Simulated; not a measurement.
**Forms of GeSbTe3: one energy to predict**

Computed with DFT PBE, scalar-relativistic, plane waves, PAW. All cells share a 420 eV cutoff and Γ-centred k meshes spaced at most about 0.3 Å⁻¹ (about 0.25 or finer for metals, 2π included). No spin polarisation.

All energies are static (0 K, no zero-point motion). Rows are sorted by volume; energies count from the lowest form computed. Coordination counts all near atoms (for each partner element, those within 1.25 times its shortest distance or 1.15 times the sum of covalent radii, where it is the nearest in units of that sum or under 1.3; the shortest distance is added where it is long for a bond; a slash parts the counts of unlike sites). The table shows 5 of 10 forms computed.

```csv
row,form,source,atoms,coordination,V (Å³/atom),gap on mesh (eV),ΔE (meV/atom)
1,R3m,Materials Project,5,"Ge 6, Sb 6, Te 3/6",31.1,0,0
2,"cubic perovskite type, Pm-3m",invented,5,"Ge 6, Sb 12 from 3.8 Å, Te 2",31.3,0,?
3,"cubic perovskite type, Pm-3m",invented,5,"Ge 12 from 4.0 Å, Sb 6, Te 2",37.3,0,749
4,P6/mmm,invented,5,"Ge 2, Sb 8, Te 6",39.6,0,649
5,P4/mmm,invented,5,"Ge 2, Sb 4, Te 4/6",42.8,0,631
```

The cell of row 2:

```cif
data_structure
_symmetry_space_group_name_H-M 'P 1'
_symmetry_Int_Tables_number 1
_cell_length_a 5.3885
_cell_length_b 5.3885
_cell_length_c 5.3885
_cell_angle_alpha 90.000
_cell_angle_beta 90.000
_cell_angle_gamma 90.000
_cell_volume 156.46
loop_
_atom_site_label
_atom_site_type_symbol
_atom_site_fract_x
_atom_site_fract_y
_atom_site_fract_z
_atom_site_occupancy
Ge1 Ge 0.50000 0.50000 0.50000 1
Sb1 Sb 0.00000 0.00000 0.00000 1
Te1 Te 0.00000 0.50000 0.50000 1
Te2 Te 0.50000 0.00000 0.50000 1
Te3 Te 0.50000 0.50000 0.00000 1
```

Problem. How far above the lowest form does the open row lie?

Solution. 0.55 eV/atom, which puts it above row 1 and below row 5. Counting all near atoms, row 2 has Ge 6, Sb 12 from 3.8 Å, Te 2 and the lowest form (row 1) has Ge 6, Sb 6, Te 3/6.

Materials Project cells can be hypothetical, and an observed structure of this formula, if there is one, may be missing.

Weakly bound directions are ill-defined at this level, which has no dispersion term (R3m), and this can change margins and order among such cells. These runs have no spin–orbit coupling, which can matter for Sb and Te. In R3m, Pm-3m at 31.3 Å³/atom, P4/mmm, P6/mmm, Pm-3m at 37.3 Å³/atom an odd number of electrons in the primitive cell allows no gap without spin; a larger cell or a magnetic state could open one. Cells relaxed within their symmetry can be saddle points. Some structure types and database cells were kept out of the candidates from the start, so a known form may be missing.

Density does not decide the order here: the Ge-centred perovskite is almost as compact as R3m yet lies 0.55 eV/atom higher. What sets R3m apart is that both Ge and Sb have six Te neighbours, an environment that suits the p-orbital bonding familiar from GeTe and Sb2Te3. Its three- and six-coordinate Te suggests slabs related to those of Sb2Te3.

In the perovskites only the cation in the octahedron is well bonded. The other sits in a cage whose shortest contacts, 3.8 Å or 4.0 Å, are far too long for normal covalent bonds to Te. Putting Sb rather than Ge in the octahedron expands the cell and loosens the cage further, which probably contributes to the higher energy of that arrangement.

With divalent Ge, trivalent Sb and telluride ions, the formula is one electron short of balance, so even the favourable R3m bonding leaves holes in the mainly Te p valence band. Its lead over the other forms does not establish stability against separation into GeTe, Sb2Te3 and Te.
